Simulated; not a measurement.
## Field gradients at the nuclei in ZnIn2O4

The cell is a Materials Project structure (computed, not necessarily an observed phase), atoms as given.

Space group Fd-3m:1 (No. 227); a = 9.0552 Å.

```csv
site,Wyckoff,site symmetry,x,y,z
Zn,8a,-43m,0.7500,0.7500,0.2500
In,16d,.-3m,0.3750,0.3750,0.6250
O,32e,.3m,0.8811,0.8811,0.3811
```

One atom of each set is listed; the run and its k-mesh use a cell of 14 atoms with edges of 6.40, 6.40, 6.40 Å.

The numbers come from a DFT calculation (PBE, plane waves and PAW, scalar-relativistic, 420 eV cutoff, Γ-centred 5×5×5 k-points, Fermi–Dirac smearing 0.02 eV).

Conventions: |V_zz| ≥ |V_yy| ≥ |V_xx|, η = (V_xx − V_yy)/V_zz, C_Q = eQV_zz/h.

Zn-67: I = 5/2, Q = 122.0 mb; ¹¹³In: I = 9/2, Q = 761.0 mb; O-17: I = 5/2, Q = -25.58 mb. Quadrupole moments are those of Pyykkö's year-2017 table.

(1) What field gradients does the calculation give at each kind of site?

Answers

(1) 

```json
{"site": "Zn", "atoms": "2", "first shell": "4 O at 2.06 Å", "V_xx, V_yy, V_zz (10²¹ V/m²)": "0.00, 0.00, 0.00", "η": "–", "C_Q (MHz)": "0"}
{"site": "In", "atoms": "4", "first shell": "6 O at 2.21 Å", "V_xx, V_yy, V_zz (10²¹ V/m²)": "0.61, 0.61, -1.22", "η": "0.00", "C_Q (MHz)": "-22.5"}
{"site": "O", "atoms": "8", "first shell": "1 Zn at 2.06 Å, 3 In at 2.21 Å", "V_xx, V_yy, V_zz (10²¹ V/m²)": "-1.86, -1.86, 3.73", "η": "0.00", "C_Q (MHz)": "-2.30"}
```

An axis of threefold or higher order runs through In and O, so V_zz lies along it and η is zero. Zn sits on a cubic site, where every gradient vanishes.

Without spin–orbit coupling (the program notes it for In) the gradients can shift by some per cent, and by up to a factor of two, as the program warns.

The run behind this (14 atoms in its input) needed 19 s of wall time on one thread of Intel Xeon Platinum 8259CL (Skylake/Cascade Lake), with a peak memory of 0.67 GiB. Command: `dft run input.yaml --threads 1 --pin off --max-ram 2560MiB --backend cpu --events-out ev --progress --plain --runs-dir out`. The host was shared, so the time is rough. The program was a development build.
